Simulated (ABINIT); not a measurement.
# InTe in ABINIT: the effect of target pressure

Crystal: InTe.

```
Te In
1.0
     0.00000    3.08000    3.08000
     3.08000    0.00000    3.08000
     3.08000    3.08000    0.00000
Te In
1 1
Direct
  0.50000 0.50000 0.50000
  0.00000 0.00000 0.00000
```

Alike in all runs:

```yaml
Program: ABINIT 10.8.3 (patched build)
Task: relaxation of cell and atoms
Functional: PBE
Potentials_or_basis: JTH PAW PBE v2.0
Cutoff: 599 eV
k_mesh: 8 × 8 × 8
Occupations: fermi-dirac, width 0.05 eV
Spin: no spin polarisation
```

Each run relaxes the cell or the atoms first.

```csv
target pressure,relaxed volume (Å³/atom)
0 GPa,31.12
5 GPa,28.23
10 GPa,?
20 GPa,23.92
30 GPa,22.32
```

Q: What does the run with target pressure 10 GPa give?

A: Relaxed volume 26.40 Å³/atom.

Worked out: In Murnaghan's law V^(-B') rises as a straight line in P. The other rows fit best with B' = 4.2, V0 = 31.13 Å³/atom and B0 = 41 GPa, which gives 26.35 Å³/atom at 10 GPa, against the run's 26.40.

Caveats: the volume moved by over 15 % (some runs).

Timing: 5 timed runs behind this (PBE cell relaxation; inputs of 2 atoms) took 1.7 to 2.5 min of wall time each (median 2.2 min), on one thread of Arm Neoverse V2. Launch command: `abinit run.abi > log 2>&1`. The hosts were shared with other jobs.
